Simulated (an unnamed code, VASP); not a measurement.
**CdO (Monteponite) in VASP and in the unnamed code**

INCAR

```
PREC     = Accurate       # precision mode
ENCUT    = 400            # plane-wave cutoff, eV
EDIFF    = 1E-7           # SCF threshold, eV
ISMEAR   = -1             # smearing method
SIGMA    = 0.05           # smearing width, eV
LREAL    = F              # projectors in reciprocal space
LASPH    = T              # aspherical terms in the spheres
NELM     = 100            # most SCF steps
ALGO     = Normal         # electronic algorithm
ISIF     = 2              # what is computed and relaxed
LWAVE    = F              # write WAVECAR
LCHARG   = F              # write CHGCAR
GGA      = PE             # functional
```

The input KPOINTS:

```
Automatic mesh
0
Gamma
  10 10 10
```

The input POSCAR:

```
CdO
1.0
    0.0000000000      2.3495000000      2.3495000000
    2.3495000000      0.0000000000      2.3495000000
    2.3495000000      2.3495000000      0.0000000000
Cd O
1 1
Direct
    0.0000000000      0.0000000000      0.0000000000
    0.5000000000      0.5000000000      0.5000000000
```

KPOINTS_OPT

```
path GXWKGLUWLK,UX
10
line-mode
reciprocal
 0.0000000000  0.0000000000  0.0000000000  G
 0.5000000000  0.0000000000  0.5000000000  X

 0.5000000000  0.0000000000  0.5000000000  X
 0.5000000000  0.2500000000  0.7500000000  W

 0.5000000000  0.2500000000  0.7500000000  W
 0.3750000000  0.3750000000  0.7500000000  K

 0.3750000000  0.3750000000  0.7500000000  K
 0.0000000000  0.0000000000  0.0000000000  G

 0.0000000000  0.0000000000  0.0000000000  G
 0.5000000000  0.5000000000  0.5000000000  L

 0.5000000000  0.5000000000  0.5000000000  L
 0.6250000000  0.2500000000  0.6250000000  U

 0.6250000000  0.2500000000  0.6250000000  U
 0.5000000000  0.2500000000  0.7500000000  W

 0.5000000000  0.2500000000  0.7500000000  W
 0.5000000000  0.5000000000  0.5000000000  L

 0.5000000000  0.5000000000  0.5000000000  L
 0.3750000000  0.3750000000  0.7500000000  K

 0.6250000000  0.2500000000  0.6250000000  U
 0.5000000000  0.0000000000  0.5000000000  X
```

File input.yaml:

```yaml
crystal:
  lattice:
    - [0.0, 2.3495, 2.3495]
    - [2.3495, 0.0, 2.3495]
    - [2.3495, 2.3495, 0.0]
  atoms:
    - { symbol: Cd, position: [0.0, 0.0, 0.0] }
    - { symbol: O, position: [0.5, 0.5, 0.5] }
hamiltonian:
  xc: pbe
  pseudopotentials: { kind: paw }
kpoints:
  mp_grid: { grid: [10, 10, 10] }
  band_path:
    path:
      - [[0.0, 0.0, 0.0], [0.5, 0.0, 0.5], [0.5, 0.25, 0.75], [0.375, 0.375, 0.75], [0.0, 0.0, 0.0], [0.5, 0.5, 0.5], [0.625, 0.25, 0.625], [0.5, 0.25, 0.75], [0.5, 0.5, 0.5], [0.375, 0.375, 0.75]]
      - [[0.625, 0.25, 0.625], [0.5, 0.0, 0.5]]
    npoints: 14
scf:
  occupations: { method: fermi_dirac, width: 0.05 }
  n_extra_bands: 6
output:
  forces: true
  stress: true
  eigenvalues: true
  fatbands: false
```

Alike in both runs: task band structure; functional PBE; k mesh 10 × 10 × 10; occupations fermi-dirac, width 0.05 eV; no spin polarisation.

```csv
,VASP,unnamed code
version,VASP 6.6.1,unnamed code
potentials or method,"VASP PAW PBE potentials, release 64 (Cd, O_s)",unnamed-code PAW
plane-wave cutoff (eV),400,420
valence electrons in the cell,18,26
```

The unnamed code gave:

| Property | Result |
| --- | --- |
| gap on the k mesh at the Fermi level (eV) | none |
| pressure (GPa) | 6.1 |

Problem. Estimate VASP's values.

Solution. gap on the k mesh at the Fermi level (eV): none; pressure (GPa): 6.7.

A gap of «none» marks a metal or a gap that the smearing closes. The two sets of potentials don't hold the same shells in valence.

Caveats: this crystal is a semiconductor, whose small gap the functional closes, so the metal is an error of the method; the pressure holds a Pulay correction of +0.5 GPa for the finite cutoff (unnamed code).

Run times:

- unnamed code: 1.6 s of wall time on 2 threads of an Arm Neoverse V1, started by `dft run input.yaml --threads 2 --pin off --max-ram 5632MiB --backend cpu --events-out ev --progress --plain --runs-dir out`.

Each run was timed once on a shared host, so it is rough. A time includes anything else that the run computed. The unnamed code was a development build. These times show the scale of the cost.
